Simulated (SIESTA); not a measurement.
Runs of SIESTA 5.4.2 on ThAs. It takes space group Fm-3m (No. 225, cubic). The conventional cell has a = 5.972 Å, b = 5.972 Å, c = 5.972 Å, α = 90.00°, β = 90.00°, γ = 90.00°. Th (site symmetry m-3m) is surrounded by 6 As at 2.99 Å. As (site symmetry m-3m) is surrounded by 6 Th at 2.99 Å. 

```csv
task,level,potentials or basis,cell,k mesh,optimiser,force tolerance,stress tolerance (GPa),grid cutoff,energy shift,gap on the mesh (eV),pressure (GPa),relaxed volume (Å³/atom),largest force (eV/Å)
single point,PBEGcGxLO,"PseudoDojo 0.4 standard with unnamed-code NC actinides (PBE files), DZ (energy shift 0.005 Ry; two zetas on semicore shells)","atoms moved at random, drawn with an rms of 0.02 Å",8 × 8 × 8,-,-,-,800 Ry,0.005 Ry,none,3.6,-,0.26
relaxation of cell and atoms,PBEGcGxHEG,"PseudoDojo 0.4 standard with unnamed-code NC actinides (PBE files), DZP (energy shift 0.003 Ry; two zetas on semicore shells)",relaxed,6 × 6 × 6,Broyden,0.01 eV/Å,0.05,1200 Ry,0.003 Ry,none,0.0,27.37,-
single point,PBE,"PseudoDojo 0.4 standard with unnamed-code NC actinides (PBE files), DZP (energy shift 0.003 Ry; two zetas on semicore shells)",as given,8 × 8 × 8,-,-,-,800 Ry,0.003 Ry,none,7.4,-,-
single point,PBE,"PseudoDojo 0.4 standard with unnamed-code NC actinides (PBE files), DZP (energy shift 0.003 Ry; two zetas on semicore shells)","atoms moved at random, drawn with an rms of 0.05 Å",8 × 8 × 8,-,-,-,800 Ry,0.003 Ry,none,8.0,-,1.29
relaxation of cell and atoms,PW91,"unnamed-code NC with unnamed-code NC actinides (PBE files), DZP (energy shift 0.003 Ry; two zetas on semicore shells)",relaxed,8 × 8 × 8,CG,0.02 eV/Å,-,800 Ry,0.003 Ry,none,0.1,(a),-
```

Alike in all rows: no spin polarisation; smearing fermi-dirac 0.05 eV.

Q: Estimate the missing entries.

A: (a) 28.71.

Caveats: short orbitals over semicore shells can move pressures by several GPa; the valence orbitals were made in a potential fitted to the semicore shell under them, which widens gaps by tenths of an eV or more; spin-orbit coupling is left out, which moves the levels of the heavy elements; the basis of atomic orbitals isn't converged, which shifts pressures, moduli and gaps; the potentials were made for another functional, which shifts forces and pressure (some runs); the basis has no polarisation orbitals (some runs).

A k mesh can miss the band edges, and the runs leave out spin-orbit coupling on As, Th.

A gap of «none» marks a metal or a gap under the smearing width.

Wall-clock times with 2 atoms in the input: PBEGcGxLO single point, 51 s; PBE single point (2 runs), 1.7 min each; PW91 cell relaxation, 5.3 min; PBEGcGxHEG cell relaxation, 18 min. They ran on one thread of Arm Neoverse V1. Launch command of the longest: `siesta ThAs.fdf > ThAs.out 2>&1`. This isn't a like-for-like benchmark. The hosts were shared, so the times are rough.
